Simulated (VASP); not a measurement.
ZnGeN2:

```
Zn Ge N
1.0
     5.45400    0.00000    0.00000
     0.00000    6.44100    0.00000
     0.00000    0.00000    5.19400
Zn Ge N
4 4 8
Cartesian
  0.4527 3.9934 0.0000
  5.0013 2.4476 2.5970
  2.2743 0.7729 2.5970
  3.1797 5.6681 0.0000
  0.4527 0.8051 0.0000
  5.0013 5.6359 2.5970
  2.2743 4.0256 2.5970
  3.1797 2.4154 0.0000
  0.3818 0.7407 1.8958
  5.0722 5.7003 4.4928
  2.3452 3.9612 4.4928
  3.1088 2.4798 1.8958
  0.5181 4.1222 1.9997
  4.9359 2.3188 4.5967
  2.2089 0.9017 4.5967
  3.2451 5.5393 1.9997
```

* Program: VASP 6.6.1
* Task: relaxation of cell and atoms
* Functional: PBE
* Potentials or basis: VASP PAW PBE potentials, release 64 (Zn, Ge_d, N)
* Cutoff: 600 eV
* k mesh: 6 × 4 × 6
* Occupations: gaussian, width 0.03 eV
* Spin: no spin polarisation

At the start: pressure 4.3 GPa; volume 11.40 Å³/atom.

How do energy, volume and symmetry change on relaxing?

Over 14 steps the energy falls by 13.9 meV/atom and the volume is 11.74 Å³/atom (+2.9 %); space group Pna2_1 (No. 33, to 0.05 Å).

The path:
```tsv
step	energy change (eV)	largest force (eV/Å)	pressure (GPa)	volume (Å³)
1	0.0000	0.7369	4.27	182.46
2	-0.1466	0.5305	-2.62	190.59
3	-0.1690	0.4479	-0.99	188.33
4	-0.2122	0.1348	-0.18	187.87
5	-0.2130	0.1586	-0.03	187.80
6	-0.2189	0.0902	0.08	187.69
7	-0.2208	0.1228	0.18	187.59
8	-0.2220	0.0517	-0.16	187.95
9	-0.2225	0.0187	0.04	187.83
10	-0.2225	0.0194	-0.06	187.84
11	-0.2228	0.0210	0.06	187.76
12	-0.2228	0.0207	0.06	187.75
13	-0.2229	0.0102	-0.11	187.85
14	-0.2229	0.0079	-0.07	187.83
```

Final structure:
```
Zn Ge N
1.0
     5.50927    0.00000    0.00000
     0.00000    6.49568    0.00000
     0.00000    0.00000    5.24863
Zn Ge N
4 4 8
Direct
  0.08426 0.62462 0.99929
  0.91574 0.37538 0.49929
  0.41574 0.12462 0.49929
  0.58426 0.87538 0.99929
  0.07630 0.12548 0.99997
  0.92370 0.87452 0.49997
  0.42370 0.62548 0.49997
  0.57630 0.37452 0.99997
  0.06581 0.11018 0.35866
  0.93419 0.88982 0.85866
  0.43419 0.61018 0.85866
  0.56581 0.38982 0.35866
  0.09810 0.64015 0.39208
  0.90190 0.35985 0.89208
  0.40190 0.14015 0.89208
  0.59810 0.85985 0.39208
```

Timing: the PBE cell relaxation behind this (16 atoms in its input) took 1.9 h (wall time) on one NVIDIA H100 GPU, with one MPI rank of AMD EPYC 7R13 (Zen 3). Command: `mpirun -np 1 vasp_std > vasp.out`. The host and GPU were shared with other jobs, which can slow a run.
